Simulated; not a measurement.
## Relaxing magnesium (hcp)

Level of theory: DFT, PBEsol, plane waves (420 eV) with PAW, scalar-relativistic. (PAW data from PBE, frozen cores regenerated.)

k-point mesh 11×11×6, Fermi-Dirac smearing 0.1 eV, no spin polarisation. Cell and atoms relax.

Starting structure:

```xyz
2
Lattice="3.2093 0.0000 0.0000 -1.6046 2.7793 0.0000 0.0000 0.0000 5.2103" Properties=species:S:1:pos:R:3 pbc="T T T"
Mg    0.0000    1.8529    1.3026
Mg    1.6046    0.9264    3.9077
```

Question: What cell does the relaxation end in?

Answer: P6_3/mmc with a = 3.175 Å, c = 5.154 Å (c/a = 1.623); 22.50 Å³ per atom against 23.24 at the start (-3.2 %).

Question: How much energy does the relaxation gain?

Answer: 2.6 meV per atom.

Path of the relaxation (the plane waves are chosen anew near the end, which can shift the energy a little):

| step | E − E(final) (meV/atom) | V (Å³/atom) | P (GPa) | max force (eV/Å) |
| --- | --- | --- | --- | --- |
| 0 | 2.64 | 23.237 | -1.13 | 0.000 |
| 1 | 0.10 | 22.648 | -0.23 | 0.000 |
| 2 | -0.01 | 22.498 | 0.01 | 0.000 |
| 3 | 0.00 | 22.498 | 0.01 | 0.000 |

A run of the PBEsol relaxation behind this (2 atoms in its input) needed 1.3 s of wall time on 4 threads (processor not recorded). The program was a development build.
